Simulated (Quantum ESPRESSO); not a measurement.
**TiAu under changes of volume**

One of the cells (17.228 Å³/atom); the others are scaled copies at fixed shape and fractional positions:

```
CELL_PARAMETERS angstrom
3.25400 0.00000 0.00000
0.00000 3.25400 0.00000
0.00000 0.00000 3.25400
ATOMIC_POSITIONS crystal
Au 0.00000 0.00000 0.00000
Ti 0.50000 0.50000 0.50000
```

Measurements of this composition are mostly on another form, of space group No. 51.

| Item | Value |
| --- | --- |
| Program | Quantum ESPRESSO 7.5 |
| Functional | r2SCAN |
| Potentials or basis | SG15 PBE 1.2 |
| Cutoff | 952 eV |
| Density cutoff | 3810 eV |
| k mesh | 6 × 6 × 6 |
| Occupations | fermi-dirac, width 0.05 eV |
| Spin | no spin polarisation |

```csv
volume (Å³/atom),energy over the lowest point (meV/atom),pressure (GPa)
16.194,?,?
16.538,5.92,4.6
16.883,0.00,1.0
17.228,1.41,-2.2
17.572,9.33,-5.0
17.917,23.05,-7.6
18.261,41.93,-9.8
```

**Question.** What does the run at 16.194 Å³/atom give?

**Answer.** Energy over the lowest point 20.06 meV/atom; pressure 8.6 GPa.

Worked out: A Birch-Murnaghan fit of order 3 (a polynomial in V^(-2/3)) to the other rows has its minimum at 16.98 Å³/atom with B0 = V·E''(V) = 162 GPa and B' = 4.7. It gives 20.00 meV/atom at 16.194 Å³/atom, against the run's 20.06, and -dE/dV = 8.6 GPa, against 8.6.

Energies are extrapolated to zero smearing.

Caveats: the potentials were made for another functional, which shifts forces and pressure.

Time and hardware: 7 timed runs behind this (r2SCAN single point; inputs of 2 atoms) took 3.9 to 4.8 min of wall time each (median 4.4 min), on 2 MPI ranks of Arm Neoverse N1. Launch command: `OMP_NUM_THREADS=1 mpirun -n 2 pw.x -nk 2 -in pw.in > pw.out`. The hosts were shared with other jobs.
